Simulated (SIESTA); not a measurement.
Runs of SIESTA 5.4.2 on InHg. The cell holds a slab with vacuum, 6 atoms: a = 3.572 Å, b = 3.572 Å, c = 25.973 Å, α = 90.00°, β = 90.00°, γ = 120.00°. 

```csv
potentials or basis,gap on the mesh (eV),largest force (eV/Å)
"PseudoDojo 0.5 standard (PBE files), DZP (energy shift 0.003 Ry; two zetas on semicore shells)",none,0.44
"unnamed-code NC with PseudoDojo 0.4 standard (PBE files), DZP (energy shift 0.003 Ry; two zetas on semicore shells)",none,0.45
"SG15 1.2 (PBE files) or PseudoDojo by element, DZP (energy shift 0.003 Ry; two zetas on semicore shells)",none,(a)
"SPMS 1.0 (PBE files) or PseudoDojo by element, DZP (energy shift 0.003 Ry; two zetas on semicore shells)",none,0.44
"PseudoDojo 0.4 stringent (PBE files), DZP (energy shift 0.003 Ry; two zetas on semicore shells)",none,0.41
```

Alike in all rows: task single point; level PBE; no spin polarisation; cell as given; k mesh 9 × 9 × 1; smearing fermi-dirac 0.05 eV; grid cutoff 800 Ry; energy shift 0.003 Ry.

Question: Fill in the values left out.

Answer: (a) 0.49.

Caveats: the basis of atomic orbitals isn't converged, which shifts pressures, moduli and gaps; the valence orbitals were made in a potential fitted to the semicore shell under them, which widens gaps by tenths of an eV or more (some runs).

A k mesh can miss the band edges, and the runs leave out spin-orbit coupling on Hg, In.

A gap of «none» marks a metal or a gap under the smearing width.

Not every run made on this cell is shown here.

Run times: 5 timed runs behind this (PBE single point; inputs of 6 atoms) took 3.1 to 3.6 min of wall time each (median 3.5 min), on one thread of Arm Neoverse V1. Launch command of the longest: `siesta < InHg.fdf > InHg.out 2>&1`. The hosts were shared, so the times are rough.
